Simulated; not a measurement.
**LaPtGe (LaGePt-type): other levels of theory at one geometry**

An exercise on one series of results from a longer session: the logs are not shown, and one member is left open.

Program: an electronic-structure code. Level of theory: DFT at several levels, plane waves, PAW. These are calculated values, not measurements.

1 further run of the same task is left out (it didn't finish). Runs told in other sessions of the task aren't counted.

**The system as given**

Symmetry: I4_1md, No. 109, tetragonal system. The conventional cell has a = 4.302 Å, b = 4.302 Å, c = 15.153 Å, α = 90.00°, β = 90.00°, γ = 90.00°. Ge (site symmetry 2mm) has 3 Pt at 2.50 to 2.51 Å in its first shell of neighbours. Around La (site symmetry 2mm) lie 6 Ge at 3.27 to 3.36 Å and 6 Pt at 3.29 to 3.31 Å. Around Pt (site symmetry 2mm) lie 3 Ge at 2.50 to 2.51 Å.

As a file:

```
CELL_PARAMETERS angstrom
-2.15097 2.15097 7.57661
2.15097 -2.15097 7.57661
2.15097 2.15097 -7.57661
ATOMIC_POSITIONS crystal
Ge 0.66936 0.16936 0.50000
Ge 0.91936 0.91936 0.00000
La 0.24942 0.74942 0.50000
La 0.49942 0.49942 0.00000
Pt 0.83521 0.33521 0.50000
Pt 0.08521 0.08521 0.00000
```

This cell comes from an earlier session at PBE: 23.370 Å³/atom at -0.04 GPa, on a 10×10×10 mesh, metallic.

Levels to run: PBE+SOC; r²SCAN; PBEsol; LDA. Hardware: 4 threads of Intel Xeon 6975P-C (Granite Rapids), shared host.

Set-up of the first run:

input.yaml

```yaml
crystal:
  lattice:
    - [-2.1509717314, 2.1509717314, 7.5766130463]
    - [2.1509717314, -2.1509717314, 7.5766130463]
    - [2.1509717314, 2.1509717314, -7.5766130463]
  atoms:
    - { symbol: Ge, position: [0.6693632169, 0.1693632169, 0.5] }
    - { symbol: Ge, position: [0.9193632169, 0.9193632169, 0.0] }
    - { symbol: La, position: [0.2494240917, 0.7494240917, 0.5] }
    - { symbol: La, position: [0.4994240917, 0.4994240917, 0.0] }
    - { symbol: Pt, position: [0.8352116914, 0.3352116914, 0.5] }
    - { symbol: Pt, position: [0.0852116914, 0.0852116914, 0.0] }
basis:
  ecutwfc: 420
  ecutrho_ratio: 4
kpoints:
  mp_grid: { grid: [10, 10, 10] }
hamiltonian:
  xc: pbe
scf:
  occupations: { method: gaussian, width: 0.05 }
output:
  forces: true
  stress: true
  eigenvalues: true
  populations: true
  hubbard: { sites: [{ species: La, l: f }] }
  dos: { projected: true, de: 0.02 }
  write_density: true
  write_potential: true
  elf: true
  volumetric_format: npy
magnetization:
  noncollinear: true
  spin_orbit: true
```

Run with:

```bash
> dft run input.yaml --threads 4 --pin off --max-ram 7168MiB --backend cpu --events-out ev --progress --plain --runs-dir out
```

Steps of the session up to this table: PBE+SOC; r²SCAN; PBEsol; LDA.

One table of the session follows, with a row left open; its other results are not shown here.

```
  level  pressure (GPa)
    PBE             0.0
    LDA            -6.7
 PBEsol            -4.2
PBE+SOC               ?
 r²SCAN            -1.4
```

Estimate the missing values for PBE+SOC.

As computed: pressure (GPa): -0.4. In the column «pressure (GPa)» it lies between r²SCAN (-1.4) and PBE (0.0).

The pressure runs from -6.7 GPa (LDA) to 0.0 GPa (PBE); a negative pressure means that level wants a smaller cell, a positive one a larger cell. Total energies of different levels have different zeros and can't be compared.

Wall-clock times with 6 atoms in the input: PBEsol single point, 13 s; LDA single point, 18 s; r2SCAN single point, 31 s; PBE single point, 68 s; PBE single point with spin-orbit coupling, 2.1 min. They ran on 4 threads of Intel Xeon 6975P-C (Granite Rapids). This isn't a like-for-like benchmark. The machines were shared, so the times are rough. The program was a development build.
